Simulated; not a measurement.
# SiO$_{2}$ under pressure: fit and missing row

SiO$_{2}$, C222_1, a = 4.928 Å, b = 8.817 Å, c = 8.202 Å. This isn't the usual stable structure of the compound. The program: r2SCAN, PAW, 500 eV, Γ-centred 6×4×6 mesh on 12 atoms, Gaussian smearing 0.02 eV; no spin polarisation. Cell and atoms are relaxed at each pressure, and no other structure is tried, so the rows at high pressure may lie past a change of phase.

```tsv
V (Å³/atom)	P (GPa)
11.247	12.03
12.893	4.01
14.187	1.02
14.849	0.04
?	-1.03
```

Question: Take V0 = 14.849 Å³/atom, count pressures from its P0 = 0.04 GPa, fit the third-order Birch–Murnaghan form to the other rows, and predict the missing volume.

Answer: With the Eulerian strain f = ½[(V0/V)^(2/3) − 1] and y = (P − P0)/[3f(1 + 2f)^(5/2)], the form is the line y = B0 + 1.5 B0 (B0′ − 4) f. Rows (f, y): 0.10174, 24.72; 0.04937, 21.18; 0.01544, 19.61. Means f = 0.05552, y = 21.837; Σ(Δf)² = 0.003781, ΣΔfΔy = 0.2266; the slope is their ratio. y = 18.51 + 59.93 f GPa, so B0 = 18.5 GPa and B0′ = 4 + 2 × (59.93)/(3 × 18.51) = 6.16. P = -1.03 GPa is met at f = -0.02353 (y = 17.100), so V = V0 (1 + 2f)^(−3/2) = 15.962 Å³/atom. The run gave 15.858 Å³/atom, so the fit is 0.104 Å³/atom too high, 2.3 % of the span of the series, against an rms of 0.011 Å³/atom on the fitted rows. The row lies outside the fitted range. The records show no cause, and too few rows are left to test a further term.

Time and hardware: 9 of the runs behind this (inputs of 12 atoms) took 76 s to 6.2 min of wall time each (median 1.7 min), on 2 threads of Intel Xeon Platinum 8488C (Sapphire Rapids). For example: r2SCAN cell relaxation, 80 s. Launch command: `dft run input.yaml --threads 2 --pin off --max-ram 5120MiB --backend cpu --events-out ev --progress --plain --runs-dir out`. The hosts were shared, and the program was a development build.
